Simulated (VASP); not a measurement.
Wanted: the native input for a VASP 6.6.1 run.

```yaml
Task: single point
Functional: r2SCAN
Potentials_or_basis: VASP PAW PBE potentials, release 64 (Ga_d, P)
Cutoff: 520 eV
k_mesh: 9 × 9 × 4
Occupations: gaussian, width 0.02 eV
Spin: no spin polarisation
Dipole_correction: no
Further_INCAR_settings: ALGO = Normal; EDIFF = 1e-06; NBANDS = 26
```

Crystal: GaP.

```
Ga P
1.0
     3.84161    0.00000    0.00000
    -1.92080    3.32693    0.00000
     0.00000    0.00000    6.33714
Ga P
2 2
Direct
  0.66667 0.33333 0.50013
  0.33333 0.66667 0.00013
  0.66667 0.33333 0.87387
  0.33333 0.66667 0.37387
```

Measurements of this composition are mostly on another form, of space group No. 216.

These files were run (other wordings do the same):

POSCAR

```
GaP
1.0
    3.8416063812      0.0000000000      0.0000000000
   -1.9208031906      3.3269287175      0.0000000000
    0.0000000000      0.0000000000      6.3371385925
Ga P
2 2
Direct
    0.6666666667      0.3333333333      0.5001284864
    0.3333333333      0.6666666667      0.0001284864
    0.6666666667      0.3333333333      0.8738715136
    0.3333333333      0.6666666667      0.3738715136
```

INCAR.step1

```
SYSTEM = GaP
  PREC = Accurate
  ENCUT = 520
  ISMEAR = 0
  SIGMA = 0.02
  LREAL = .FALSE.
  LASPH = .TRUE.
  NELM = 100
  NBANDS = 26
  GGA = PE
  ALGO = Normal
  EDIFF = 1E-4
  LWAVE = .TRUE.
  LCHARG = .FALSE.
```

INCAR.step2

```
SYSTEM = GaP
  PREC = Accurate
  ENCUT = 520
  EDIFF = 1E-6
  ISMEAR = 0
  SIGMA = 0.02
  LREAL = .FALSE.
  LASPH = .TRUE.
  NELM = 100
  ALGO = Normal
  ISIF = 2
  LWAVE = .FALSE.
  LCHARG = .TRUE.
  METAGGA = R2SCAN
  LMIXTAU = .TRUE.
  LELF = .TRUE.
  LVHAR = .TRUE.
  NBANDS = 26
  ISTART = 1
```

KPOINTS

```
regular mesh
0
G
  9 9 4
  0 0 0
```

Potentials or basis: VASP PAW PBE potentials, release 64 (Ga_d, P).

Launch:

```sh
$ cat potpaw_PBE.64/Ga_d/POTCAR potpaw_PBE.64/P/POTCAR > POTCAR
$ cp INCAR.step1 INCAR
$ mpirun -np 1 vasp_std > vasp.out
$ cp INCAR.step2 INCAR
$ mpirun -np 1 vasp_std > vasp.out
```

It gave:

```
Pressure               : 0.0 GPa
Largest force          : 0.003 eV/Å
Band gap on the k mesh : 1.74 eV, direct
```

Caveat: the PAW data sets were made with another functional, which shifts forces and pressure a little; an odd mesh through Γ misses points on the zone boundary, where band edges often lie.

Run time: 3.1 min on 1 thread of Intel(R) Xeon(R) Platinum 8375C CPU @ 2.90GHz (Ice Lake), on a shared host, peak memory 0.24 GiB.
